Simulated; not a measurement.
Input of a run:

The input input.yaml:

```yaml
crystal:
  lattice:
    - [1.990968, -2.15355, 0.0]
    - [1.990968, 2.15355, 0.0]
    - [0.0, 0.0, 5.155928]
  atoms:
    - { symbol: Cu, position: [0.5, 0.0, 0.0] }
    - { symbol: Cu, position: [0.0, 0.5, 0.5] }
    - { symbol: O, position: [0.5, 0.5, 0.25] }
    - { symbol: O, position: [0.5, 0.5, 0.75] }
hamiltonian:
  xc: pbesol
  pseudopotentials: { kind: paw }
  hubbard: { sites: [{ species: Cu, l: d, u_eff: 8.0 }] }
kpoints:
  mp_grid: { grid: [9, 9, 5] }
scf:
  occupations: { method: fermi_dirac, width: 0.05 }
output:
  forces: true
  stress: true
  eigenvalues: true
relax:
  f_tol: 0.01
  max_steps: 40
  cell: { stress_tol: 0.05 }
```

Potentials or basis: built-in PAW.

Command:

```console
$ dft run input.yaml --threads 2 --pin off --max-ram 5632MiB --backend cpu --events-out ev --progress --plain --runs-dir out
```

Task: Predict the space group after relaxing (to 0.05 Å).

Result: Cccm (No. 66).

Task: What does it give for the relaxed cell?

Result: a = 2.927 Å, b = 2.927 Å, c = 5.133 Å, α = 90.00°, β = 90.00°, γ = 91.09°.

Task: Estimate the band gap on the k mesh.

Result: None (metal or under the smearing width).

The path:
| step | energy change (eV) | largest force (eV/Å) | volume (Å³) |
| --- | --- | --- | --- |
| 1 | 0.0000 | 0.0000 | 44.21 |
| 2 | -0.0018 | 0.0000 | 44.07 |
| 3 | -0.0033 | 0.0000 | 43.88 |
| 4 | -0.0034 | 0.0000 | 43.91 |
| 5 | -0.0034 | 0.0000 | 43.94 |
| 6 | -0.0034 | 0.0000 | 43.94 |
| 7 | -0.0026 | 0.0000 | 43.94 |
| 8 | -0.0029 | 0.0000 | 43.96 |
| 9 | -0.0032 | 0.0000 | 43.96 |
| 10 | -0.0032 | 0.0000 | 43.97 |
| 11 | -0.0033 | 0.0000 | 43.97 |

Caveat: the plane-wave basis is chosen anew once the cell has moved, so the energies of steps on either side of that aren't comparable; the run has no spin polarisation; U without spin polarisation on a metal has little footing; the PAW data sets come from PBE, with cores solved anew for the run's functional, which leaves a small shift of forces and pressure.

The PBEsol+U cell relaxation behind this (4 atoms in its input) took 2 min on 2 threads of Intel Xeon at 2.5 GHz (Skylake/Cascade Lake), with a peak memory of 0.46 GiB. The host was shared, and the program was a development build.
